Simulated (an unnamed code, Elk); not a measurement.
How settings move the results for Ag

```
CELL_PARAMETERS angstrom
2.93000 0.00000 0.00000
-1.46500 2.53745 0.00000
0.00000 0.00000 4.79000
ATOMIC_POSITIONS crystal
Ag 0.33333 0.66667 0.25000
Ag 0.66667 0.33333 0.75000
```

Atom numbers follow the list: Ag1, Ag2.

The cell is COD entry 1509145, as deposited and not checked against the literature; nothing was relaxed.

Sphere radii of the base run: Ag 2.55 bohr.

All numbers below come from DFT, PBE, all-electron APW+lo, Dirac cores, scalar-relativistic bands (Elk 11.2.3 with local patches).

Settings: a Γ-centred 11×11×6 k mesh, Fermi–Dirac smearing of 0.0816 eV, R·Kmax = 8 on the mean sphere radius, lmax = 10, no spin polarisation; the unnamed code's LAPW agrees with Elk's plain run of this crystal in finding no gap (where the two part, Elk's levels and gaps are left out). One setting is then changed at a time.

```csv
lmaxo,free energy less the base's (meV/atom),Ag1 1s below the Fermi level (eV),charge in the sphere of Ag1 (e),loops,basis size at Γ
7 (base),0.0,25313.26,45.833,18,171
3,-4.0,25313.15,45.833,18,171
4,?,25313.26,45.834,18,171
5,?,25313.26,45.835,18,171
9,0.0,25313.26,45.833,18,171
```

Problem. What belongs in the row "4", column "free energy less the base's (meV/atom)"?

Solution. 4.1.

Problem. Give the missing entry: row "5", column "free energy less the base's (meV/atom)".

Solution. 3.1.

Wall-clock times with 2 atoms in the input: unnamed code, 38 s, on one thread (where recorded). The times give a sense of scale. Some hosts were shared with other jobs. The unnamed code was a development build.
